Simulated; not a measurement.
**SiC with yttrium replacing C: field gradients at two levels of theory**

Cell: a supercell of SiC (wurtzite type, P6_3mc) built from an entry of the Crystallography Open Database (COD), with the ions relaxed around the defect (PBE).

```
Si Y C
1.0
     6.15200    0.00000    0.00000
    -4.61400    7.99168    0.00000
     0.00000    0.00000   10.09600
Si Y C
24 1 23
Direct
  0.13085 0.21133 0.99014
  0.15099 0.21703 0.49973
  0.16017 0.55137 0.99804
  0.15746 0.55335 0.50581
  0.15989 0.88759 0.99904
  0.15734 0.88616 0.50671
  0.65464 0.21901 0.99788
  0.66107 0.22209 0.50611
  0.66118 0.55358 0.99982
  0.66844 0.55620 0.50503
  0.65725 0.88619 0.99698
  0.65427 0.88397 0.50187
  0.41330 0.04851 0.28094
  0.32578 0.10997 0.75107
  0.41932 0.56316 0.28446
  0.32845 0.44235 0.75012
  0.33496 0.77337 0.24992
  0.32640 0.77550 0.75210
  0.83321 0.10623 0.25104
  0.82044 0.10718 0.74499
  0.84777 0.44675 0.25178
  0.82695 0.44256 0.75294
  0.83737 0.78545 0.25118
  0.82625 0.77596 0.75185
  0.32737 0.27764 0.22449
  0.15939 0.22020 0.68649
  0.16138 0.55019 0.18212
  0.15911 0.55289 0.69079
  0.16213 0.88566 0.18368
  0.16015 0.88746 0.69146
  0.67087 0.22549 0.18597
  0.65846 0.22276 0.68938
  0.68154 0.55945 0.18778
  0.66326 0.55424 0.68987
  0.66582 0.88861 0.18072
  0.65719 0.88387 0.68773
  0.32838 0.10933 0.43925
  0.32072 0.10878 0.93713
  0.33036 0.44348 0.44151
  0.32673 0.44134 0.93657
  0.32003 0.77455 0.44002
  0.32320 0.77367 0.93767
  0.81538 0.10567 0.44482
  0.80648 0.10342 0.92790
  0.82826 0.44185 0.43897
  0.82603 0.44159 0.93862
  0.83045 0.77850 0.43986
  0.82529 0.77516 0.93766
```

Atom numbers follow the list; atoms alike are taken as one site, whose name carries the number of the first.

First run. Method: Kohn–Sham DFT, PBE, plane waves and PAW, scalar-relativistic, collinear spin, 420 eV cutoff, Γ-centred 4×3×2 k-points, Fermi–Dirac smearing 0.01 eV. Start moments as typed (μB): 1 on each Y, none on the rest.

```
site  atom  V_zz (10²¹ V/m²)     η  m (μB)
 Si1     1             -4.79  0.55    0.00
 Si2     2              2.06  0.28    0.00
 Si4     4              1.44  0.59    0.00
 Si6     6              1.80  0.25    0.00
Si12    12              0.36  0.60    0.00
Si13    13             -3.83  0.76    0.00
Si14    14              0.35  0.99    0.00
Si15    15             -8.22  0.22    0.00
Si19    19             -5.37  0.42    0.00
Si21    21             -2.50  0.37    0.00
Si23    23              2.03  0.51    0.00
   Y    25            -12.05  0.10    0.00
 C37    37              0.51  0.93    0.00
 C39    39             -0.34  0.89    0.00
```

Second run. The same atoms and settings, except that the functional is r2SCAN and the cutoff is 500 eV.

Question: Given the first result, estimate the second.

Answer: 

```
site  atom    V_zz     η  change of V_zz  m (μB)
 Si1     1   -5.07  0.53           -0.28    0.00
 Si2     2    2.12  0.23           +0.06    0.00
 Si4     4    1.41  0.57           -0.03    0.00
 Si6     6    1.78  0.20           -0.02    0.00
Si12    12    0.35  0.75           -0.01    0.00
Si13    13   -4.16  0.71           -0.33    0.02
Si14    14   -0.37  0.99               –    0.00
Si15    15   -8.72  0.21           -0.50    0.00
Si19    19   -5.64  0.41           -0.27    0.01
Si21    21   -2.55  0.36           -0.05    0.00
Si23    23    2.06  0.49           +0.03    0.00
   Y    25  -12.20  0.11           -0.15    0.02
 C37    37    0.54  0.83           +0.03    0.00
 C39    39    0.35  0.98               –    0.00
```

The largest change of V_zz along a kept axis is on Si15, from -8.22 to -8.72. In per cent, |V_zz| changes by +2 to +9 on Si, +1 on Y (all sites that start above 2). On Si14, C39 the largest principal value lies along another axis in the second run, so the two V_zz can't be compared directly. The table leaves out 34 of the 48 sites, with |V_zz| up to 1.45; their tensors move by 0.07 at most along any direction. The statements above cover all sites. The absolute magnetisation of the cell goes from 0.0 to 0.4 μB.

The defect repeats with the cell of 48 atoms, so it feels its images: sites between two images don't show the values beside a lone defect, and zeros or small values of η there can come from the images' arrangement. C and Si carry a gradient in the pure host already, so the values there aren't the defect's effect alone. The defect cell has no gap above 0.1 eV on its mesh, so the values can hang on the smearing and the k-mesh. Without spin–orbit coupling (the program notes it for Y) the gradients can shift by some per cent, and by up to a factor of two, as the program warns.
For the first run: The centre was started off its lattice site, so that it could distort. The cell keeps the host's lattice, where the PBE pressure is 12 GPa. The start moments die out, and the run ends without spin.
For the second run: The program didn't check the stability of this electronic state in full, so a lower one may lie near. The cell keeps the host's lattice, where the r2SCAN pressure is 9 GPa. The run lost most of its start moments on Y; a state with other moments may lie lower.

Cost: of two timed runs behind this (inputs of 48 atoms), the shorter took 6.3 min of wall time and the longer 22 min, on 4 threads of Arm Neoverse V1. Launch command: `dft run input.yaml --threads 4 --pin off --max-ram 10240MiB --backend cpu --events-out ev --progress --plain --runs-dir out`. The machines were shared, and the program was a development build.
